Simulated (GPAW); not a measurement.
The system is As.

```
As
1.0
     2.70368    0.00000    0.00000
     0.00000    2.70368    0.00000
     0.00000    0.00000    2.70368
As
1
Direct
  0.50000 0.50000 0.50000
```

This isn't the form of As at room conditions, which is rhombohedral.

| Property | Result |
| --- | --- |
| Program | GPAW 26.7.0 |
| Task | relaxation of cell and atoms |
| Functional | PBEsol |
| Dispersion | D3(BJ)+ATM |
| Potentials or basis | PAW data sets generated in the run's folder for this functional |
| Cutoff | 600 eV |
| Basis | pw |
| k mesh | 10 × 10 × 10 |
| Occupations | fermi-dirac, width 0.05 eV |
| Spin | no spin polarisation |

At the start: pressure -4.4 GPa; volume 19.76 Å³/atom.

Where does the relaxation end?

Over 3 steps the energy falls by 13.3 meV/atom and the volume is 18.79 Å³/atom (-4.9 %); space group Pm-3m (No. 221, to 0.05 Å).

Step by step:
```tsv
step	energy change (eV)	largest force (eV/Å)	pressure (GPa)	volume (Å³)
1	0.0000	0.0000	-4.35	19.76
2	-0.0095	0.0000	-2.42	19.31
3	-0.0133	0.0000	0.17	18.79
```

Final structure:
```yaml
crystal:
  lattice:
    - [2.65867, 0.00000, 0.00000]
    - [0.00000, 2.65867, 0.00000]
    - [0.00000, 0.00000, 2.65867]
  atoms:
    - { symbol: As, position: [0.50000, 0.50000, 0.50000] }
```

Caveat: the real-space grid changes only in steps as the cell moves; pairwise dispersion overbinds metals, which lowers pressure and volume.

Run time: the GPAW run behind this took 12 s of wall time on one thread of Arm Neoverse V2. The host was shared, so the time is rough.
